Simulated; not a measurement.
TaC under changes of volume

One of the cells (10.985 Å³/atom); the others are scaled copies at fixed shape and fractional positions:

```
CELL_PARAMETERS angstrom
0.00000 2.22300 2.22300
2.22300 0.00000 2.22300
2.22300 2.22300 0.00000
ATOMIC_POSITIONS crystal
Ta 0.00000 0.00000 0.00000
C 0.50000 0.50000 0.50000
```

```yaml
Program: an electronic-structure code
Functional: HSE06
Potentials_or_basis: built-in PAW
Cutoff: "420 eV (not typed: the program's choice for these potentials)"
k_mesh: 5 × 5 × 5
Occupations: fermi-dirac, width 0.05 eV
Spin: no spin polarisation
```

```csv
volume (Å³/atom),energy over the lowest point (meV/atom),pressure (GPa)
10.326,50.90,25.5
10.546,22.43,16.3
10.766,5.96,8.0
10.985,0.00,0.6
11.205,?,?
11.425,16.53,-12.2
11.645,37.05,-17.7
```

**Question.** What does the run at 11.205 Å³/atom give?

**Answer.** Energy over the lowest point 3.97 meV/atom; pressure -6.1 GPa.

Worked out: A Birch-Murnaghan fit of order 3 (a polynomial in V^(-2/3)) to the other rows has its minimum at 11.00 Å³/atom with B0 = V·E''(V) = 350 GPa and B' = 4.0. It gives 3.89 meV/atom at 11.205 Å³/atom, against the run's 3.97, and -dE/dV = -6.1 GPa, against -6.1.

Energies are extrapolated to zero smearing.

Caveats: all runs use coarse meshes; the PAW data sets come from PBE, with cores solved anew for the run's functional, which leaves a small shift of forces and pressure; the thresholds are loose for stress.

Run times: 7 timed runs behind this (HSE06 single point; inputs of 2 atoms) took 5.5 to 6.2 s of wall time each (median 6.1 s), on 2 threads of Arm Neoverse V2. Launch command: `dft run input.yaml --threads 2 --pin off --max-ram 5632MiB --backend cpu --events-out ev --progress --plain --runs-dir out`. The hosts were shared, and the program was a development build.
